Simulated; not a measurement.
A plane-wave DFT run (scalar-relativistic PAW potentials unless the input names others): input and command.

```yaml
crystal:
  lattice:
    - [3.7777010304, 0.0, 0.0]
    - [-1.8888505152, 3.2715850602, 0.0]
    - [0.0, 0.0, 6.2322918323]
  atoms:
    - { symbol: Al, position: [0.3333333333, 0.6666666667, 0.0013688778], spin: 2.0 }
    - { symbol: Al, position: [0.6666666667, 0.3333333333, 0.5013688778] }
    - { symbol: As, position: [0.3333333333, 0.6666666667, 0.3746311222] }
    - { symbol: As, position: [0.6666666667, 0.3333333333, 0.8746311222] }
basis:
  ecutwfc: 420
kpoints:
  mp_grid: { grid: [12, 12, 6] }
hamiltonian:
  xc: lda
scf:
  occupations: { method: fixed }
  max_iter: 100
output:
  forces: true
  eigenvalues: true
  stress: true
```

```bash
dft run input.yaml --threads 1 --pin off --max-ram 3072MiB --backend cpu --events-out ev --progress --plain --runs-dir out
```

**Question.** What will the program do with this input?

**Answer.** The program refuses it, because of a moment without spin polarisation (crystal.atoms[0].spin: not typed → 2.0). Without that key it is accepted.

Abridged log:
```
Error: inconsistent input (magnetization.spin_polarized): false but per-atom `spin:`, `per_species`, `initial_magnetization`, `magnetic_field`, or `spin_locking` is set
```